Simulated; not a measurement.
# Be2B: reading a single point

```
Be B
1.0
     0.00000    2.31541    2.31541
     2.31541    0.00000    2.31541
     2.31541    2.31541    0.00000
Be B
2 1
Cartesian
  1.1577 1.1577 1.1577
  3.4731 3.4731 3.4731
  0.0000 0.0000 0.0000
```

Method: r2SCAN, no spin polarisation; PAW, plane waves to 500 eV, 12×12×12 Γ-centred mesh, fermi-dirac occupations (width 0.1 eV), atoms fixed.

- Charges: Bader charges in e: Be +1.59, B -3.19. In the mean Be gives up most and B takes most.
- Stress: The pressure is -5.4 GPa (compression positive), so with the atoms held at these fractions the cell would first shrink.
- At the Fermi level: It is a metal, with about 0.77 states/eV a cell as the mean within 0.25 eV of the Fermi level, mostly B p (81 %).
- Formation energy: 0.06 eV an atom against the elements' usual phases (free molecules for gases, crystals otherwise, with no correction for O₂ or N₂), so at this geometry it isn't bound against them. Relaxing would lower it.

Origin: a database entry at a rescaled volume.

The run behind this (3 atoms in its input) took 20 s of wall time on one thread (processor not recorded). The program was a development build.
